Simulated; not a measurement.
# Lattice dynamics at Γ of Li₂HfN₂ (P-3m1)

Perturbation theory with PBEsol on the PBEsol cell, ground state and force constants on a 9×9×4 mesh. (Simulation; spin polarisation is off.)

It is trigonal, P-3m1 (No. 164); a = 3.228 Å, c = 5.420 Å in the conventional setting, 9.78 Å³ an atom. Li has 4 N at 2.06–2.15 Å; Hf has 6 N at 2.22 Å; N has 4 Li at 2.06–2.15 Å and 3 Hf at 2.22 Å.

```cif
data_structure
_symmetry_space_group_name_H-M 'P 1'
_symmetry_Int_Tables_number 1
_cell_length_a 3.2280
_cell_length_b 3.2280
_cell_length_c 5.4195
_cell_angle_alpha 90.000
_cell_angle_beta 90.000
_cell_angle_gamma 120.000
_cell_volume 48.90
loop_
_atom_site_label
_atom_site_type_symbol
_atom_site_fract_x
_atom_site_fract_y
_atom_site_fract_z
_atom_site_occupancy
Li1 Li 0.66667 0.33333 0.38199 1
Li2 Li 0.33333 0.66667 0.61801 1
Hf1 Hf 0.00000 0.00000 0.00000 1
N1 N 0.66667 0.33333 0.77854 1
N2 N 0.33333 0.66667 0.22146 1
```

Optical modes without the longitudinal term:
```json
{"ω (cm⁻¹)": "198", "degeneracy": "2", "IR intensity, summed over the level ((D/Å)²/amu)": "50.10"}
{"ω (cm⁻¹)": "420", "degeneracy": "1", "IR intensity, summed over the level ((D/Å)²/amu)": "22.20"}
{"ω (cm⁻¹)": "427", "degeneracy": "2", "IR intensity, summed over the level ((D/Å)²/amu)": "0.00"}
{"ω (cm⁻¹)": "460", "degeneracy": "2", "IR intensity, summed over the level ((D/Å)²/amu)": "59.50"}
{"ω (cm⁻¹)": "495", "degeneracy": "1", "IR intensity, summed over the level ((D/Å)²/amu)": "9.30"}
{"ω (cm⁻¹)": "527", "degeneracy": "1", "IR intensity, summed over the level ((D/Å)²/amu)": "0.00"}
{"ω (cm⁻¹)": "550", "degeneracy": "2", "IR intensity, summed over the level ((D/Å)²/amu)": "0.00"}
{"ω (cm⁻¹)": "643", "degeneracy": "1", "IR intensity, summed over the level ((D/Å)²/amu)": "0.00"}
```

The zone-centre optical frequencies run from 198 to 643 cm⁻¹, none imaginary (the rest of the zone wasn't tested). With the long-range field the highest mode reaches 678 cm⁻¹. The program warns that the force constants, and all that is formed from them, aren't settled on this k mesh. Of the real levels 4 are infrared active, the strongest at 460 cm⁻¹.

The clamped-ion dielectric constant comes out as 8.24 along x and y, 5.31 along z. With the ions relaxed, ε⁰ is 42.1 along x and y, 12.5 along z. Born charges, averaged over directions: Li +0.90, Hf +4.86, N -3.33 e.

For comparison, on the r2SCAN cell the mean ε∞ is 6.43 with r2SCAN (ground state on 9×9×4; least gap 2.27 eV in its run on 12×12×6 and the special points), 7.12 with PBE (ground state on 9×9×4; least gap 1.87 eV in its run on 12×12×6 and the special points).

Spin-orbit coupling is left out.

Cost: 8 timed runs behind this took 1.4 to 46 s of wall time each (median 7.2 s), on 4 threads of Intel Xeon 6975P-C (Granite Rapids). Among them: PBE band structure (5 atoms), 1.4 s; r2SCAN single point (5 atoms), 2.4 s; PBEsol relaxation (5 atoms), 5.7 s; PBE relaxation (5 atoms), 6.3 s; r2SCAN relaxation (5 atoms), 8.2 s; PBEsol phonon run, 33 s. Launch command: `dft run input.yaml --threads 4 --pin off --max-ram 5529MiB --backend cpu --events-out ev --progress --plain --runs-dir out`. The times give a sense of scale, and aren't a controlled comparison. The hosts were shared with other jobs. The program was a development build.
